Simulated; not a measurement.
TiSi: moving Si off its site

TiSi, Cmmm, a = 3.632 Å, b = 4.235 Å, c = 3.804 Å (as given, not relaxed at this level: -4.3 GPa). The structure is a Materials Project entry; whether it is the stable form wasn't checked. The program: PBEsol, PAW, 420 eV, Γ-centred 18×18×12 mesh on 2 atoms, Gaussian smearing 0.15 eV; no spin polarisation.

```
CELL_PARAMETERS angstrom
1.81618 -2.11762 0.00000
1.81618 2.11762 0.00000
0.00000 0.00000 3.80393
ATOMIC_POSITIONS crystal
Ti 0.50000 0.50000 0.00000
Si 0.00000 0.00000 0.50000
```

Atom 2 (Si) moves by x along the unit vector (0.577, 0.577, 0.577), with its periodic images; all else is held. y is the free energy of the cell over the start, F the force along the path summed over the moved atoms. Symmetry makes y even in x.

| x (Å) | y (meV) | F (eV/Å) |
| --- | --- | --- |
| -0.3000 | ? | ? |
| -0.1500 | 55.6 | 0.76 |
| 0.0000 | 0.0 | 0.00 |
| 0.0375 | 3.4 | -0.18 |
| 0.0750 | 13.7 | -0.37 |
| 0.1125 | 31.0 | -0.56 |
| 0.1875 | 87.9 | -0.97 |
| 0.2250 | 128.2 | -1.19 |
| 0.2625 | 177.3 | -1.43 |

Q: Fit y = c2 x² + c4 x⁴ to the energies of the other rows, give the force constant, and predict energy and force of the missing row.

A: Least squares on the rows shown. y = 2422.4 x² + 2185.0 x⁴. The force constant is 2 c2 = 4.84 eV/Å², for the cell as given, at -4.3 GPa (for all images moving together, not for a lone atom). The force −dy/dx at the missing row is 1.69 eV/Å (computed 1.69). At x = -0.3000 the fit asked for gives 235.7 meV. The run gave 235.6 meV, so the fit is 0.1 meV too high, a small miss on the scale of the series.

Cost: 9 of the runs behind this (PBEsol single point; inputs of 2 atoms) took 7.9 to 29 s of wall time each (median 29 s), on one thread of Intel Xeon 6975P-C (Granite Rapids). Launch command: `dft run input.yaml --threads 1 --pin off --max-ram 2560MiB --backend cpu --events-out ev --progress --plain --runs-dir out`. The hosts were shared, so the times are rough. The program was a development build.
